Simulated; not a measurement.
An input:

```yaml
crystal:
  lattice:
    - [0.0, 2.4991196901, 2.4991196901]
    - [2.4991196901, 0.0, 2.4991196901]
    - [2.4991196901, 2.4991196901, 0.0]
  atoms:
    - { symbol: Th, position: [0.0, 0.0, 0.0] }
hamiltonian:
  xc: revpbe
  pseudopotentials:
    kind: paw_fr
    paw:
      Th: "pseudopotentials/Th.paw"
basis:
  ecutwfc: 420
  fft_grid_basis: typed
kpoints:
  mp_grid: { grid: [11, 11, 11], shift: [0, 0, 0] }
magnetization:
  noncollinear: true
  spin_orbit: true
scf:
  occupations: { method: fermi_dirac, width: 0.1 }
```

Terminal output

```
Engine: dft, aarch64-unknown-linux-gnu
Pseudopotentials: kind: paw_fr
Pseudopotential: Th, paw_fr, valence charge 12, recommended cutoff 420 eV (normal) 
Functional definition: revPBE
  parameter kappa = 1.245
  parameter beta = 0.06672455060314922
  exchange = pbe_x(kappa = kappa, mu = beta*pi^2/3)
  correlation = pbe_c(beta = beta)
non-collinear run that drives no moment, with spin-orbit: no starting moment large enough to seed its density (crystal.atoms[].spin), no starting occupations that ask for one, no magnetisation constraint and no magnetic field, so the semilocal B_xc is pinned to zero
Crystal: 1 atoms, lattice volume = 31.217 Å³
Basis set: ecut = 420 eV, 609 PW (Γ)
Bands: 20, of which v1, the nominal top of the filled ones, is band 12 counted from 1 (11 counted from 0)
Symmetry: 48 space group operations + 48 with time reversal
Magnetic group: BNS 225.117 (UNI 1619), of the structure as read, at distance tolerance 3.1e-5 Å
k-points: 56 of 1331
Projection manifold: j_resolved (fully-relativistic pseudo-atomic orbitals)
Non-local potential: Th, projectors of the file, l = 0: 3, l = 1: 4, l = 2: 4, l = 3: 6
PAW form: soft (Blöchl's): semilocal exchange-correlation on the pseudo side does not see the compensation charge
PAW frozen core: Th, regenerated for the run's functional, and the local potential with it (the file was generated under x = pbe(κ = 0.804, μ = 0.2195149727645171), c = pbe(β = 0.06672455060314922))
PAW one-centre angular grid: Th, 590 points (default); XC on 64 Gauss nodes
Initial density: superposition of atomic densities (chi_scale 0.1, normalization cell)
Initial wavefunctions: pseudopotential atomic-orbital guess
Functional: x = revpbe(κ = 1.245, μ = 0.2195149727645171), c = pbe(β = 0.06672455060314922)
SCF iter   1: F=—  HF=-13319.994827 eV  |F-HF|=—  |Δ(HF+E_count)|=         —  Δρ=3.04e-2  dr2=4.34e-1  dr2_m=0.00e0 (ungated)  ethr=3.10e-3  |M|=0.00e0 ∫|m|=0.00e0 μB  |m|>n=0.0e0 m-floor=0.0e0 τ_xc=0.0e0  β_m=0.30  ⟨swp⟩=4.2  Hψ=3043  notcnv=0
SCF iter   2: F=—  HF=-13319.915923 eV  |F-HF|=—  |Δ(HF+E_count)|=   7.89e-2  Δρ=2.28e-2  dr2=2.47e-1  dr2_m=0.00e0 (ungated)  ethr=3.10e-3  |M|=0.00e0 ∫|m|=0.00e0 μB  |m|>n=0.0e0 m-floor=0.0e0 τ_xc=0.0e0  β_m=0.65  ⟨swp⟩=2.0  Hψ=973  notcnv=0
SCF iter   3: F=—  HF=-13319.809239 eV  |F-HF|=—  |Δ(HF+E_count)|=   1.07e-1  Δρ=2.85e-3  dr2=2.11e-3  dr2_m=0.00e0 (ungated)  ethr=2.06e-3  |M|=0.00e0 ∫|m|=0.00e0 μB  |m|>n=0.0e0 m-floor=0.0e0 τ_xc=0.0e0  β_m=0.82  ⟨swp⟩=3.2  Hψ=1256  notcnv=0
SCF iter   4: F=—  HF=-13319.810121 eV  |F-HF|=—  |Δ(HF+E_count)|=   8.82e-4  Δρ=6.60e-4  dr2=2.14e-4  dr2_m=0.00e0 (ungated)  ethr=1.76e-5  |M|=0.00e0 ∫|m|=0.00e0 μB  |m|>n=0.0e0 m-floor=0.0e0 τ_xc=0.0e0  β_m=0.83  ⟨swp⟩=2.0  Hψ=1132  notcnv=0
SCF iter   5: F=—  HF=-13319.810037 eV  |F-HF|=—  |Δ(HF+E_count)|=   8.41e-5  Δρ=4.78e-5  dr2=7.59e-7  dr2_m=0.00e0 (ungated)  ethr=1.79e-6  |M|=0.00e0 ∫|m|=0.00e0 μB  |m|>n=0.0e0 m-floor=0.0e0 τ_xc=0.0e0  β_m=0.88  ⟨swp⟩=2.4  Hψ=891  notcnv=0
SCF iter   6: F=—  HF=-13319.810037 eV  |F-HF|=—  |Δ(HF+E_count)|=   2.10e-7  Δρ=9.00e-6  dr2=3.80e-8  dr2_m=0.00e0 (ungated)  ethr=8.33e-10  |M|=0.00e0 ∫|m|=0.00e0 μB  |m|>n=0.0e0 m-floor=0.0e0 τ_xc=0.0e0  β_m=0.86  ⟨swp⟩=3.0  Hψ=1389  notcnv=0
SCF iter   7: F=-13319.810037 eV  HF=-13319.810037 eV  |F-HF|=6.00e-11  |Δ(HF+E_count)|=   1.27e-8  Δρ=5.87e-7  dr2=1.16e-10  dr2_m=0.00e0 (ungated)  ethr=3.17e-10  |M|=0.00e0 ∫|m|=0.00e0 μB  |m|>n=0.0e0 m-floor=0.0e0 τ_xc=0.0e0  ⟨swp⟩=1.0  Hψ=1678  notcnv=0
SCF 1 converged in 7 iterations: F = -13319.810037 eV  dr2 = 1.16e-10
SCF converged after 7 iterations
Magnetization: |M| = 0.0000 μB,  M = (+0.0000, +0.0000, +0.0000) μB
Absolute magnetization: 0.0000 μB (∫|m|)
  site 0: m = (+0.0000, +0.0000, +0.0000) μB, |m| = 0.0000 μB  (R = 1.46 Å)
Free energy (F): -13319.810037 eV
Harris-Foulkes:  -13319.810037 eV  (|F-HF|=6.00e-11)
Internal energy: -13319.769131 eV  (E = F + TS)
E sigma→0 (E₀):  -13319.789584 eV
Entropy (-TS):   -0.040906 eV (-40.906 meV/atom)
Fermi energy:    16.271281 eV
--- Per-component energies (eV) ---
  E_band       = 3.918286
  E_kinetic    = 228.483285
  E_local      = -308.891281  (includes V_loc(G=0)·N_el)
  E_nonlocal   = 156.006280
  E_hartree    = 76.350381
  E_xc         = -390.253514
  E_vxc        = -177.737702  (∫ρ·V_xc dr)
  E_paw        = -12130.411301  (= ΣΔE_a)
  E_vpaw       = -46.643221  (= ΣTr[D̂ρ^β])
  E_aug_tail   = -0.000000  (compensation charges beyond the density's cutoff)
  E_ewald      = -951.028473
  E_core_change = -0.024508  (= ΣΔE_core)
  E_smearing   = -0.040906  (= −TS)
  E_closure    = 0.000000  (closes the sum)
  Σ components = -13319.810037   (vs F -13319.810037, Δ=0.00e0)
```

Timing: the run behind this needed 2.9 s on 4 threads (processor not recorded). The program was a development build.
